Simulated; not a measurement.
**BN: a single-point run**

The task is a single-point run on BN. The structure is shown as the input types it.

Computed with an electronic-structure code (density functional or hybrid calculation with the settings of its input, plane waves (as first typed), unless a step's input says otherwise).

2 further runs of the same task are left out: 2 that didn't finish.

## 1. The starting structure

Symmetry: F-43m, No. 216, cubic system. Conventional cell: a = 3.610 Å, b = 3.610 Å, c = 3.610 Å, α = 90.00°, β = 90.00°, γ = 90.00°. B (site symmetry -43m) has 4 N at 1.56 Å as nearest neighbours. N (site symmetry -43m) has 4 B at 1.56 Å as nearest neighbours.

Structure file:

```cif
data_structure
_symmetry_space_group_name_H-M 'F-43m'
_symmetry_Int_Tables_number 216
_cell_length_a 3.6096
_cell_length_b 3.6096
_cell_length_c 3.6096
_cell_angle_alpha 90.000
_cell_angle_beta 90.000
_cell_angle_gamma 90.000
_cell_volume 47.03
loop_
_atom_site_label
_atom_site_type_symbol
_atom_site_symmetry_multiplicity
_atom_site_Wyckoff_symbol
_atom_site_fract_x
_atom_site_fract_y
_atom_site_fract_z
_atom_site_occupancy
B1 B 4 a 0.00000 0.00000 0.00000 1
N1 N 4 d 0.25000 0.25000 0.75000 1
```

## 2. Input and run

File input.yaml:

```yaml
crystal:
  lattice:
    - [0.0, 1.8048245542, 1.8048245542]
    - [1.8048245542, 0.0, 1.8048245542]
    - [1.8048245542, 1.8048245542, 0.0]
  atoms:
    - { symbol: B, position: [0.0, 0.0, 0.0] }
    - { symbol: "N", position: [0.25, 0.25, 0.25] }
kpoints:
  mp_grid: { grid: [8, 8, 8] }
hamiltonian:
  xc: pbesol
scf:
  occupations: { method: fixed }
  n_extra_bands: 4
  convergence: { dr2_threshold: 0.01 }
  max_iter: 73
output:
  forces: true
  stress: true
  eigenvalues: true
```

Command:

```bash
$ dft run input.yaml --threads 4 --pin off --max-ram 3686MiB --backend cpu --events-out ev --progress --plain --runs-dir out
```

Q: Will this input give a usable result? If not, why, and what should change?

The program finished normally, with warnings (force scf threshold loose, stress scf threshold loose). Its log warns: «scf.convergence.dr2_threshold = 1e-2 eV is looser than this run's default, which is 1e-7 eV or tighter. The error in the forces grows as the threshold's square root ...»

The threshold asked is loose, but the program put off the close and ended at dr2 = 1.4e-11, so little accuracy was lost here.

Run again and compare: delete scf.convergence.dr2_threshold (the default then holds).

Run times: of two timed runs behind this (inputs of 2 atoms), the shorter took 0.45 s of wall time and the longer 0.48 s, on 4 threads of Arm Neoverse N1. For example: PBEsol single point, 0.48 s. The hosts were shared, and the program was a development build.
